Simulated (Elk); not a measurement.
**Compton profiles of CaS (Fm-3m)**

```
Ca S
1.0
     0.00000    2.84300    2.84300
     2.84300    0.00000    2.84300
     2.84300    2.84300    0.00000
Ca S
1 1
Direct
  0.00000 0.00000 0.00000
  0.50000 0.50000 0.50000
```

Conventional cell: a = 5.686 Å, b = 5.686 Å, c = 5.686 Å, α = 90.00°, β = 90.00°, γ = 90.00°. Ca (atom 1) has 6 S at 2.84 Å as nearest neighbours. S (atom 2) has 6 Ca at 2.84 Å as nearest neighbours.

Computed, not measured; unless marked otherwise by LDA, all-electron APW+lo in Elk 11.2.3 with local patches, scalar-relativistic. k mesh 8×8×8, Fermi-Dirac smearing of 0.027 eV, RKmax 7.5. Cell and positions are as listed in the database, not relaxed.

The momentum density of the 16 electrons in bands (cores left out) is summed up to 8 bohr⁻¹ and integrated over planes: J(p) = ∬ ρ(p) d²p⊥, in electrons a cell per bohr⁻¹, impulse approximation, no correlation correction.

Q: What are the directional profiles (Cartesian directions)?

A: 

| p (bohr⁻¹) | J[100] | J[110] | J[111] |
| --- | --- | --- | --- |
| 0.00 | 7.910 | 7.832 | 7.797 |
| 0.25 | 7.611 | 7.556 | 7.556 |
| 0.50 | 6.418 | 6.427 | 6.543 |
| 0.75 | 4.490 | 4.801 | 4.681 |
| 1.00 | 3.161 | 2.885 | 2.887 |
| 1.25 | 1.813 | 1.767 | 1.789 |
| 1.50 | 1.059 | 1.143 | 1.154 |
| 1.75 | 0.697 | 0.747 | 0.739 |
| 2.00 | 0.498 | 0.486 | 0.482 |
| 2.25 | 0.352 | 0.322 | 0.326 |
| 2.50 | 0.224 | 0.228 | 0.227 |
| 2.75 | 0.168 | 0.169 | 0.167 |
| 3.00 | 0.130 | 0.130 | 0.130 |
| 3.25 | 0.107 | 0.107 | 0.106 |
| 3.50 | 0.090 | 0.089 | 0.089 |
| 3.75 | 0.076 | 0.077 | 0.077 |
| 4.00 | 0.066 | 0.068 | 0.067 |

Q: How many electrons have |p| along the first direction under 4 bohr⁻¹, and how large is the anisotropy?

A: Twice the area under J[100] is 15.44 (the cutoff trims the planes, and the coarse grid in p adds an error of a per cent or so) of 16; the rest lies at higher momentum, in the tails that orthogonality to the cores and any tightly bound shells give, or beyond the cutoff. Against J[100], the largest difference is J[110] − J[100] near p = 0.75, 0.311, or 3.9 % of J(0).

Known limits: an audit marked the listed cell as up to 0.3 per cent off later refinements; this read-out of Elk was held against a second program or published values on a few crystals only.

A run of the Elk calculation behind this (2 atoms in its input, one SCF iteration) took 65 s of wall time on one thread of Intel Xeon Platinum 8488C (Sapphire Rapids). Command: `OMP_NUM_THREADS=1 elk`. The host was shared with other jobs, which can slow a run.
